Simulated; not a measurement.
**Calculated gradients around a point defect for MgF2 with Cd replacing Mg**

Defect: Cd replacing Mg, neutral cell, 36 atoms; a supercell of MgF2 (rutile type, P4_2/mnm) built from a computed structure from the Materials Project (it need not be an observed phase), with the ions relaxed around the defect (PBE).

```
CELL_PARAMETERS angstrom
4.61520 4.61520 0.00000
-4.61520 4.61520 0.00000
0.00000 0.00000 9.14335
ATOMIC_POSITIONS crystal
Cd 0.50000 0.00000 0.16667
Mg 0.50000 0.00000 0.50691
Mg 0.50000 0.00000 0.82642
Mg 0.00000 0.50000 0.16667
Mg 0.00000 0.50000 0.50117
Mg 0.00000 0.50000 0.83216
Mg 0.00000 0.00000 0.99595
Mg 0.00000 0.00000 0.33738
Mg 0.00000 0.00000 0.66667
Mg 0.50000 0.50000 0.99469
Mg 0.50000 0.50000 0.33865
Mg 0.50000 0.50000 0.66667
F 0.70777 0.00000 0.97888
F 0.70777 0.00000 0.35445
F 0.69899 0.00000 0.66667
F 0.19673 0.50000 0.99934
F 0.19673 0.50000 0.33399
F 0.19844 0.50000 0.66667
F 0.50000 0.67916 0.16667
F 0.50000 0.69736 0.50185
F 0.50000 0.69736 0.83148
F 0.00000 0.19470 0.16667
F 0.00000 0.19983 0.50297
F 0.00000 0.19983 0.83037
F 0.29223 0.00000 0.97888
F 0.29223 0.00000 0.35445
F 0.30101 0.00000 0.66667
F 0.80327 0.50000 0.99934
F 0.80327 0.50000 0.33399
F 0.80156 0.50000 0.66667
F 0.50000 0.32084 0.16667
F 0.50000 0.30264 0.50185
F 0.50000 0.30264 0.83148
F 0.00000 0.80530 0.16667
F 0.00000 0.80017 0.50297
F 0.00000 0.80017 0.83037
```

Sites (sets of like atoms) are named by element and the number of their first atom in this list.

The defect sits at fractional position (0.5000, 0.0000, 0.1667).

Method: Kohn–Sham DFT, PBE, plane waves and PAW, scalar-relativistic, 420 eV cutoff, Γ-centred 3×3×2 k-points, Fermi–Dirac smearing 0.01 eV.

Conventions: |V_zz| ≥ |V_yy| ≥ |V_xx|, η = (V_xx − V_yy)/V_zz, C_Q = eQV_zz/h.

Moments used: Q(25Mg) = 199.4 mb. A dash for C_Q marks nuclei without such a moment.

The last gradient column comes from a run on the pure host: its own cell of 6 atoms at the same lattice, PBE, 7×7×11 k-points, ions relaxed with PBE. Small differences can come from the two k-meshes. Its pressure is 5 GPa.

Problem. List the sites by distance from the defect with their parameters.

Solution. The run is not spin-polarised.

```
site  atoms alike  distance (Å)  to the next image (Å)  V_zz (10²¹ V/m²)     η  C_Q (MHz)  V_zz (η) in the pure host
  Cd            1          0.00                   6.53              7.79  0.63          –             Mg 0.75 (0.19)
 F19            2          2.09                   4.43             -5.48  0.42          –               -4.87 (0.34)
 F13            4          2.19                   5.45             -5.40  0.33          –               -4.87 (0.34)
 Mg2            2          3.11                   6.03              0.25  0.90       1.19                0.75 (0.19)
 F22            2          3.50                   3.50             -4.29  0.31          –               -4.87 (0.34)
 Mg7            2          3.62                   3.62              1.20  0.94       5.77                0.75 (0.19)
 F15            2          4.75                   4.75             -4.52  0.70          –               -4.87 (0.34)
 Mg9            1          5.62                   5.62              0.57  0.15       2.74                0.75 (0.19)
 F18            2          5.95                   5.95             -4.99  0.36          –               -4.87 (0.34)
```

The nearest sites are listed, then the nearest (where missing) and the farthest of each element, and those where the tensor moves most: 9 of 16 sites, with |V_zz| up to 5.12 on the others.

Against the pure host, among the host's own atoms, the gradient tensor moves most on F15 at 4.75 Å, by 0.93 along its most changed direction (V_zz from -4.87 to -4.52); on F18, the farthest listed (5.95 Å), it moves by 0.14. On Mg2 the largest value lies along another axis than in the host, so the two V_zz can't be compared directly.

The impurity has 6 F at 2.09–2.19 Å.

The defect repeats with the cell of 36 atoms, so it feels its images. F22, Mg7, F15, Mg9 and F18 lie about as near to a second image as to the first, so V_zz and η there (zeros too) aren't those beside a lone defect. The relaxation keeps the site symmetry mmm of the start, so the impurity can't leave its site; a start off the site could end lower. Without spin–orbit coupling (the program notes it for Cd) the gradients can shift by some per cent, and by up to a factor of two, as the program warns. The cell keeps the host's lattice, and with the defect in it the PBE pressure is 9 GPa. Where η is near 1 the sign of V_zz means little.

Time and hardware: of two timed runs behind this (inputs of 6 to 36 atoms), the shorter needed 12 s of wall time and the longer 4.5 min, on one thread of Arm Neoverse V1. Launch command: `dft run input.yaml --threads 1 --pin off --max-ram 3072MiB --backend cpu --events-out ev --progress --plain --runs-dir out`. The machines were shared, so the times are rough. The program was a development build.
